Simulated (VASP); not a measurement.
# Bi2Te3 in VASP: settings compared

Aim: see how the results for Bi2Te3 move with the level of theory and the settings. Levels: PBE+D3(BJ), LDA. Tasks: phonons.

Everything below comes from runs of VASP 6.6.1. Logs are shortened: lines on timing, memory, paths and dates and some standing lists are left out, and cuts for length are marked.

## (1) The structure

The cell holds a slab with vacuum, 10 atoms: a = 4.368 Å, b = 4.368 Å, c = 35.719 Å, α = 90.00°, β = 90.00°, γ = 120.00°.

## (2) Phonons, PBE+D3(BJ)

The input, POSCAR:

```
Bi2Te3
1.0
    4.3677949775     -0.0000000000      0.0000000000
   -2.1838974887      3.7826214081      0.0000000000
    0.0000000000      0.0000000000     35.7187570000
  Te              Bi
     6     4
Direct
     0.0000000000000000    1.0000000000000000    0.2521370741187967
     0.6666666699999979    0.3333333300000021    0.3577323383491378
     0.3333333300000021    0.6666666699999979    0.4634738361860140
     0.6666666699999979    0.3333333300000021    0.5365261638139860
     0.3333333300000021    0.6666666699999979    0.6422676616508622
     0.0000000000000000    0.0000000000000000    0.7478629258812034
     0.3333333300000021    0.6666666699999979    0.3006060447171084
     0.0000000000000000    0.0000000000000000    0.4146335135419938
     0.0000000000000000    0.0000000000000000    0.5853664864580063
     0.6666666699999979    0.3333333300000021    0.6993939552828915
```

The input, INCAR.step1:

```
  PREC = Accurate
  ENCUT = 600
  EDIFF = 1E-8
  ISMEAR = 0
  SIGMA = 0.03
  LREAL = F
  LASPH = T
  NELM = 80
  ALGO = Normal
  ISIF = 2
  LWAVE = F
  LCHARG = F
  GGA = PE
  IVDW = 12
  LATTICE_CONSTRAINTS = .TRUE. .TRUE. .FALSE.
  KPAR = 4
  IBRION = 2
  NSW = 40
  EDIFFG = -0.002
```

The input, INCAR.step2:

```
  PREC = Accurate
  ENCUT = 600
  EDIFF = 1E-8
  ISMEAR = 0
  SIGMA = 0.03
  LREAL = F
  LASPH = T
  NELM = 80
  ALGO = Normal
  ISIF = 2
  LWAVE = F
  LCHARG = F
  GGA = PE
  IVDW = 12
  LATTICE_CONSTRAINTS = .TRUE. .TRUE. .FALSE.
  KPAR = 4
  IBRION = 6
  NFREE = 2
  POTIM = 0.015
  NSW = 1
```

The input, KPOINTS:

```
regular mesh
0
Gamma
  9 9 1
```

Potentials or basis: VASP PAW PBE potentials, release 64 (Te, Bi_d).

Started as:

```bash
$ cat potpaw_PBE.64/Te/POTCAR potpaw_PBE.64/Bi_d/POTCAR > POTCAR
$ cp INCAR.step1 INCAR
$ mpirun -np 4 vasp_std > vasp.out
$ cp CONTCAR POSCAR
$ cp INCAR.step2 INCAR
$ mpirun -np 4 vasp_std > vasp.out
```

OUTCAR:

```text
PREC = Accurate
   ENCUT = 600
   EDIFF = 1E-8
   ISMEAR = 0
   LREAL = F
   LASPH = T
   NELM = 80
   ISIF = 2
   GGA = PE
   IVDW = 12
   IBRION = 6
   NFREE = 2
   POTIM = 0.015
   NSW = 1
 IVDW          = 12

 ion  position               nearest neighbor table
   1  0.000  0.000  0.252-   7 3.06   7 3.06   7 3.06
   2  0.667  0.333  0.358-   8 3.24   8 3.24   8 3.24   7 3.24   7 3.24   7 3.24
   3  0.333  0.667  0.464-   8 3.07   8 3.07   8 3.07   4 3.63   4 3.63   4 3.63
   4  0.667  0.333  0.536-   9 3.07   9 3.07   9 3.07   3 3.63   3 3.63   3 3.63
   5  0.333  0.667  0.642-   9 3.24   9 3.24   9 3.24  10 3.24  10 3.24  10 3.24
   6  0.000  0.000  0.748-  10 3.06  10 3.06  10 3.06
   7  0.333  0.667  0.301-   1 3.06   1 3.06   1 3.06   2 3.24   2 3.24   2 3.24
   8  0.000  0.000  0.415-   3 3.07   3 3.07   3 3.07   2 3.24   2 3.24   2 3.24
   9  0.000  0.000  0.585-   4 3.07   4 3.07   4 3.07   5 3.24   5 3.24   5 3.24
  10  0.667  0.333  0.699-   6 3.06   6 3.06   6 3.06   5 3.24   5 3.24   5 3.24

  LATTYP: Found a hexagonal cell.
 ALAT       =     4.3677949775
 C/A-ratio  =     8.1777549505

  Lattice vectors:

 A1 = (   4.3677949775,   0.0000000000,   0.0000000000)
 A2 = (  -2.1838974887,   3.7826214081,   0.0000000000)
 A3 = (   0.0000000000,   0.0000000000,  35.7187570000)

Analysis of symmetry for initial positions (statically):
=====================================================================
 Subroutine PRICEL returns:
 Original cell was already a primitive cell.

 Routine SETGRP: Setting up the symmetry group for a
 hexagonal supercell.

 Subroutine GETGRP returns: Found 12 space group operations
 (whereof 12 operations were pure point group operations)
 out of a pool of 24 trial point group operations.

The static configuration has the point symmetry D_3d.

Analysis of symmetry for dynamics (positions and initial velocities):
=====================================================================
 Subroutine PRICEL returns:
 Original cell was already a primitive cell.

 Routine SETGRP: Setting up the symmetry group for a
 hexagonal supercell.

 Subroutine GETGRP returns: Found 12 space group operations
 (whereof 12 operations were pure point group operations)
 out of a pool of 24 trial point group operations.

The dynamic configuration has the point symmetry D_3d.

 Subroutine INISYM returns: Found 12 space group operations
 (whereof 12 operations are pure point group operations),
 and found     1 'primitive' translations

----------------------------------------------------------------------------------------

                                     Primitive cell

  volume of cell :     590.1351

  direct lattice vectors                    reciprocal lattice vectors
     4.367794978  0.000000000  0.000000000     0.228948475  0.132183464  0.000000000
    -2.183897489  3.782621408  0.000000000     0.000000000  0.264366928  0.000000000
     0.000000000  0.000000000 35.718757000     0.000000000  0.000000000  0.027996495

  length of vectors
     4.367794978  4.367794977 35.718757000     0.264366928  0.264366928  0.027996495

  position of ions in fractional coordinates (direct lattice)
     0.000000000  0.000000000  0.252122577
     0.666666670  0.333333330  0.357746783
     0.333333330  0.666666670  0.463518384
     0.666666670  0.333333330  0.536481616
     0.333333330  0.666666670  0.642253217
     0.000000000  0.000000000  0.747877423
     0.333333330  0.666666670  0.300610190
     0.000000000  0.000000000  0.414677131
     0.000000000  0.000000000  0.585322869
     0.666666670  0.333333330  0.699389810

  ion indices of the primitive-cell ions
   primitive index   ion index
                 1           1
                 2           2
                 3           3
                 4           4
[... 51 lines left out ...]
   dimension x,y,z NGXF=    72 NGYF=   72 NGZF=  576
   ions per type =               6   4
   NGX,Y,Z   is equivalent  to a cutoff of  13.70, 13.70, 13.40 a.u.
   NGXF,Y,Z  is equivalent  to a cutoff of  27.40, 27.40, 26.81 a.u.
 SYSTEM =  unknown system
   PREC   = accura    normal or accurate (medium, high low for compatibility)
   ISTART =      0    job   : 0-new  1-cont  2-samecut
   ICHARG =      2    charge: 1-file 2-atom 10-const
   ISPIN  =      1    spin polarized calculation?
   LNONCOLLINEAR =      F non collinear calculations
   LSORBIT =      F    spin-orbit coupling
   LASPH  =      T    aspherical Exc in radial PAW
   ENCUT  =  600.0 eV  44.10 Ry    6.64 a.u.   8.72  8.72 71.34*2*pi/ulx,y,z
   NELM   =     80;   NELMIN=  2; NELMDL=  0     # of ELM steps
   EDIFF  = 0.1E-07   stopping-criterion for ELM
   LREAL  =      F    real-space projection
   EDIFFG = 0.1E-06   stopping-criterion for IOM
   NSW    =    157    number of steps for IOM
   IBRION =      6    ionic relax: 0-MD 1-quasi-New 2-CG
   NFREE  =      2    steps in history (QN), initial steepest desc. (CG)
   ISIF   =      2    stress and relaxation
   ISYM   =      2    0-nonsym 1-usesym 2-fastsym
   POTIM  = 0.0150    time-step for ionic-motion
   TEBEG  =    0.0;   TEEND  =   0.0 temperature during run
   PSTRESS=    0.0 pullay stress
   NELECT =      96.0000    total number of electrons
   NUPDOWN=      -1.0000    fix difference up-down
   EMIN   =  10.00;   EMAX   =-10.00  energy-range for DOS
   EFERMI =   0.00;   METHOD = LEGACY
   ISMEAR =     0;   SIGMA  =   0.03  broadening in eV -4-tet -1-fermi 0-gaus
   EFERMI_NEDOS =   21; number of points for ismear=-14 and -15
   IALGO  =     38    algorithm
   IMIX   =      4    mixing-type and parameters
     AMIX     =   0.40;   BMIX     =  1.00
     AMIX_MAG =   1.60;   BMIX_MAG =  1.00
  volume/ion in A,a.u.               =      59.01       398.24
  Fermi-wavevector in a.u.,A,eV,Ry     =   0.893679  1.688808 10.866452  0.798662
  Thomas-Fermi vector in A             =   2.015787
   LORBIT       =      0    0 simple, 1 ext, 2 COOP (PROOUT), +10 PAW based schemes
   GGA     = PE    functional components
   LHFCALC =     F    Hartree Fock is set to
   AEXX    =    0.0000 exact exchange contribution
   IVDW    =    12    specifies the selected vdW correction
   LEPSILON=     F    determine dielectric tensor
   LRPA    =     F    only Hartree local field effects (RPA)
 finite differences with symmetry
 non-spin polarized calculation
 Gauss-broadening in eV      SIGMA  =   0.03
  energy-cutoff  :      600.00
  volume of cell :      590.14
 maximum number of plane-waves:     19739
 NGX is ok and might be reduce to    36
   NGX = 17   NGY = 17   NGZ =143

--------------------------------------- Ionic step        1  -------------------------------------------

 number of electron      95.9999991 magnetization

 Free energy of the ion-electron system (eV)
  ---------------------------------------------------
  ext. energy  EPLUGINS =         0.00000000
  ---------------------------------------------------
  free energy    TOTEN  =       -36.64684835 eV

  energy without entropy =      -36.64684835  energy(sigma->0) =      -36.64684835

------------------------ aborting loop because EDIFF is reached ----------------------------------------

 Edisp (eV)   -4.02718

 E8    (eV) :    -1.9446
[... 129 lines left out ...]
  FREE ENERGIE OF THE ION-ELECTRON SYSTEM (eV)
  ---------------------------------------------------
  free  energy   TOTEN  =       -40.6736507594 eV

  energy  without entropy=      -40.6736507594  energy(sigma->0) =      -40.67365076

[... ionic steps 4 to 18 ...]

--------------------------------------- Ionic step       19  -------------------------------------------

 number of electron      95.9999993 magnetization

------------------------ aborting loop because EDIFF is reached ----------------------------------------
[... 91 lines left out ...]
--------------------------------------- Ionic step       21  -------------------------------------------

 number of electron      95.9999990 magnetization

 Free energy of the ion-electron system (eV)
  ---------------------------------------------------
  ext. energy  EPLUGINS =         0.00000000
  ---------------------------------------------------
  free energy    TOTEN  =       -36.64587747 eV

  energy without entropy =      -36.64587747  energy(sigma->0) =      -36.64587747

 E-fermi :   1.5126     XC(G=0):  -5.6865

 val. band max:        1.2987771933   @ k =   0.0000   0.0000   0.0000
 cond. band min:       1.8865220988   @ k =   0.0000   0.0000   0.0000
 fundamental gap:      0.5877449055
 Fermi energy:         1.5126288754

 k-point     1 :       0.0000    0.0000    0.0000
  band No.  band energies     occupation
      1     -21.7386      2.00000
      2     -21.7386      2.00000
      3     -21.7277      2.00000
      4     -21.7246      2.00000
      5     -21.7246      2.00000
      6     -21.7165      2.00000
[... 750 lines left out ...]
  FREE ENERGIE OF THE ION-ELECTRON SYSTEM (eV)
  ---------------------------------------------------
  free  energy   TOTEN  =       -40.6730961551 eV

  energy  without entropy=      -40.6730961551  energy(sigma->0) =      -40.67309616

 INTERNAL STRAIN TENSORS FROM DISPLACED ATOMS
 ============================================

 INTERNAL STRAIN TENSOR FOR ION    1 for displacements in x,y,z  (eV/Angst):
          X           Y           Z          XY          YZ          ZX
  --------------------------------------------------------------------------------
  x    -0.00000     0.00000    -0.00000    -4.41977     0.00000     9.03427
  y    -4.41977     4.41977     0.00000     0.00000     9.03427     0.00000
  z     6.72224     6.72224    11.27483     0.00000     0.00000     0.00000
[... 8 lines left out ...]
 INTERNAL STRAIN TENSOR FOR ION   10 for displacements in x,y,z  (eV/Angst):
          X           Y           Z          XY          YZ          ZX
  --------------------------------------------------------------------------------
  x    -0.00000     0.00000     0.00000    -1.37107     0.00000     3.41383
  y    -1.37107     1.37107     0.00000     0.00000     3.41384     0.00000
  z     2.45291     2.45291     2.44018     0.00000     0.00000     0.00000

 Eigenvectors and eigenvalues of the dynamical matrix
   1 f  =    4.371980 THz    27.469958 2PiTHz  145.833542 cm-1    18.081047 meV
   2 f  =    4.363171 THz    27.414614 2PiTHz  145.539730 cm-1    18.044619 meV
   3 f  =    4.301872 THz    27.029457 2PiTHz  143.494996 cm-1    17.791104 meV
   4 f  =    4.255221 THz    26.736339 2PiTHz  141.938880 cm-1    17.598170 meV
   5 f  =    3.496339 THz    21.968145 2PiTHz  116.625310 cm-1    14.459689 meV
   6 f  =    3.463503 THz    21.761833 2PiTHz  115.530035 cm-1    14.323892 meV
[... 19 lines left out ...]
  26 f  =    0.437548 THz     2.749193 2PiTHz   14.595020 cm-1     1.809551 meV
  27 f  =    0.437548 THz     2.749193 2PiTHz   14.595020 cm-1     1.809551 meV
  28 f/i=    0.000792 THz     0.004976 2PiTHz    0.026415 cm-1     0.003275 meV
  29 f/i=    0.004892 THz     0.030738 2PiTHz    0.163182 cm-1     0.020232 meV
  30 f/i=    0.004892 THz     0.030738 2PiTHz    0.163182 cm-1     0.020232 meV

 ELASTIC MODULI CONTR FROM IONIC RELAXATION (kBar)
 Direction    XX          YY          ZZ          XY          YZ          ZX
 --------------------------------------------------------------------------------
 XX        -211.6675    -46.4037   -233.7703     -0.0000    159.1227      0.0000
 YY         -46.4037   -211.6675   -233.7703     -0.0000   -159.1227     -0.0000
 ZZ        -233.7703   -233.7703   -429.3522     -0.0000     -0.0000      0.0000
 XY          -0.0000     -0.0000     -0.0000    -82.6319     -0.0000    159.1227
 YZ         159.1227   -159.1227     -0.0000     -0.0000   -307.7938     -0.0000
 ZX           0.0000     -0.0000      0.0000    159.1227     -0.0000   -307.7938
 --------------------------------------------------------------------------------
```

Wall time 1.8 h (4 MPI ranks of Intel Xeon 6975P-C (Granite Rapids), shared host); peak memory 2.2 GiB.

Results:

```
Highest phonon frequency at Γ, LO-TO splitting left out : 146 cm⁻¹
Dispersion energy per atom                              : -0.403 eV
```

Phonon frequencies in cm⁻¹ (negative: imaginary):
| q point | frequencies |
| --- | --- |
| (0.000, 0.000, 0.000) | 0 0 0 15 15 19 37 37 40 40 55 60 73 73 82 82 101 101 102 102 106 106 111 111 116 117 142 143 146 146 |

Caveat: spin-orbit coupling is left out, which moves the levels of the heavy elements.

## (3) Phonons, LDA

This run uses another cell than the first one, of 58.09 Å³/atom, 0.984 times its volume.

The input, POSCAR:

```
Bi2Te3
1.0
    4.3333750075      0.0000000000      0.0000000000
   -2.1666875038      3.7528128396      0.0000000000
    0.0000000000      0.0000000000     35.7187570000
  Te              Bi
     6     4
Direct
     0.0000000000000000    0.0000000000000000    0.2555419797388012
     0.6666666699999979    0.3333333300000021    0.3594966607061528
     0.3333333300000021    0.6666666699999979    0.4643190023402795
     0.6666666699999979    0.3333333300000021    0.5356809976597204
     0.3333333300000021    0.6666666699999979    0.6405033392938477
     0.0000000000000000    0.0000000000000000    0.7444580202611989
     0.3333333300000021    0.6666666699999979    0.3031316054281495
     0.0000000000000000    0.0000000000000000    0.4157881161247661
     0.0000000000000000    0.0000000000000000    0.5842118838752342
     0.6666666699999979    0.3333333300000021    0.6968683945718507
```

The input, INCAR.step1:

```
PREC = Accurate
ENCUT = 600
EDIFF = 1E-8
ISMEAR = 0
SIGMA = 0.03
LREAL = False
LASPH = True
NELM = 80
ALGO = Normal
ISIF = 2
LWAVE = False
LCHARG = False
GGA = CA
LATTICE_CONSTRAINTS = .TRUE. .TRUE. .FALSE.
KPAR = 4
IBRION = 2
NSW = 40
EDIFFG = -0.002
```

The input, INCAR.step2:

```
PREC = Accurate
ENCUT = 600
EDIFF = 1E-8
ISMEAR = 0
SIGMA = 0.03
LREAL = False
LASPH = True
NELM = 80
ALGO = Normal
ISIF = 2
LWAVE = False
LCHARG = False
GGA = CA
LATTICE_CONSTRAINTS = .TRUE. .TRUE. .FALSE.
KPAR = 4
IBRION = 6
NFREE = 2
POTIM = 0.015
NSW = 1
```

KPOINTS is that of step 2.

Potentials or basis: VASP PAW LDA potentials, release 64 (Te, Bi_d).

Started as:

```bash
$ cat potpaw_LDA.64/Te/POTCAR potpaw_LDA.64/Bi_d/POTCAR > POTCAR
$ cp INCAR.step1 INCAR
$ mpirun -np 4 vasp_std > vasp.out
$ cp CONTCAR POSCAR
$ cp INCAR.step2 INCAR
$ mpirun -np 4 vasp_std > vasp.out
```

OUTCAR:

```text
PREC = Accurate
   ENCUT = 600
   EDIFF = 1E-8
   ISMEAR = 0
   LREAL = False
   LASPH = True
   NELM = 80
   ISIF = 2
   GGA = CA
   IBRION = 6
   NFREE = 2
   POTIM = 0.015
   NSW = 1

 ion  position               nearest neighbor table
   1  0.000  0.000  0.256-   7 3.02   7 3.02   7 3.02
[... 1207 lines left out ...]
  y    -4.65502     4.65502     0.00000    -0.00000     9.45474    -0.00000
  z     7.16920     7.16920    11.57018    -0.00000     0.00000     0.00000
[... 8 lines left out ...]
 INTERNAL STRAIN TENSOR FOR ION   10 for displacements in x,y,z  (eV/Angst):
          X           Y           Z          XY          YZ          ZX
  --------------------------------------------------------------------------------
  x     0.00000    -0.00000     0.00000    -1.52937    -0.00000     3.64127
  y    -1.52937     1.52937    -0.00000    -0.00000     3.64126    -0.00000
  z     2.56569     2.56569     2.29033    -0.00000     0.00000    -0.00000

 Eigenvectors and eigenvalues of the dynamical matrix
   1 f  =    4.404508 THz    27.674337 2PiTHz  146.918557 cm-1    18.215571 meV
   2 f  =    4.394574 THz    27.611923 2PiTHz  146.587211 cm-1    18.174490 meV
   3 f  =    4.308541 THz    27.071359 2PiTHz  143.717445 cm-1    17.818684 meV
   4 f  =    4.257158 THz    26.748510 2PiTHz  142.003490 cm-1    17.606181 meV
   5 f  =    3.517951 THz    22.103935 2PiTHz  117.346198 cm-1    14.549068 meV
   6 f  =    3.492213 THz    21.942224 2PiTHz  116.487698 cm-1    14.442627 meV
[... 19 lines left out ...]
  26 f  =    0.439239 THz     2.759822 2PiTHz   14.651446 cm-1     1.816547 meV
  27 f  =    0.439239 THz     2.759822 2PiTHz   14.651446 cm-1     1.816547 meV
  28 f/i=    0.002773 THz     0.017421 2PiTHz    0.092485 cm-1     0.011467 meV
  29 f/i=    0.007238 THz     0.045480 2PiTHz    0.241448 cm-1     0.029936 meV
  30 f/i=    0.007238 THz     0.045480 2PiTHz    0.241448 cm-1     0.029936 meV

 ELASTIC MODULI CONTR FROM IONIC RELAXATION (kBar)
 Direction    XX          YY          ZZ          XY          YZ          ZX
 --------------------------------------------------------------------------------
 XX        -229.2184    -56.9987   -256.4137      0.0000    167.3251     -0.0000
 YY         -56.9987   -229.2184   -256.4137      0.0000   -167.3251      0.0000
 ZZ        -256.4137   -256.4137   -465.6959      0.0000      0.0000     -0.0000
 XY           0.0000      0.0000      0.0000    -86.1099      0.0000    167.3249
 YZ         167.3251   -167.3251      0.0000      0.0000   -326.1794      0.0000
 ZX          -0.0000      0.0000     -0.0000    167.3249      0.0000   -326.1784
 --------------------------------------------------------------------------------
```

OUTCAR.step1:

```text
PREC = Accurate
   ENCUT = 600
   EDIFF = 1E-8
   ISMEAR = 0
   LREAL = False
   LASPH = True
   NELM = 80
   ISIF = 2
   GGA = CA
   IBRION = 2
   NSW = 40
[... 440 lines left out ...]
 cond. band min:       1.7149311293   @ k =   0.0000   0.0000   0.0000
 fundamental gap:      0.5018846423
 Fermi energy:         1.4169326970

 k-point     1 :       0.0000    0.0000    0.0000
  band No.  band energies     occupation
      1     -21.7437      2.00000
      2     -21.7437      2.00000
      3     -21.7437      2.00000
      4     -21.7437      2.00000
      5     -21.7267      2.00000
      6     -21.7267      2.00000
[... 746 lines left out ...]
  FREE ENERGIE OF THE ION-ELECTRON SYSTEM (eV)
  ---------------------------------------------------
  free  energy   TOTEN  =       -42.8907697059 eV

  energy  without entropy=      -42.8907697059  energy(sigma->0) =      -42.89076971

 reached required accuracy - stopping structural energy minimisation
```

Wall time 1.7 h (4 MPI ranks of Intel Xeon 6975P-C (Granite Rapids), shared host); peak memory 2.3 GiB.

Results:

```yaml
Highest_phonon_frequency_at_Γ_LO-TO_splitting_left_out: 147 cm⁻¹
```

Phonon frequencies in cm⁻¹ (negative: imaginary):
```csv
q point,frequencies
"(0.000, 0.000, 0.000)",0 0 0 15 15 21 38 38 40 40 55 61 76 76 86 86 102 102 104 104 108 108 113 113 116 117 142 144 147 147
```

Caveat: spin-orbit coupling is left out, which moves the levels of the heavy elements.
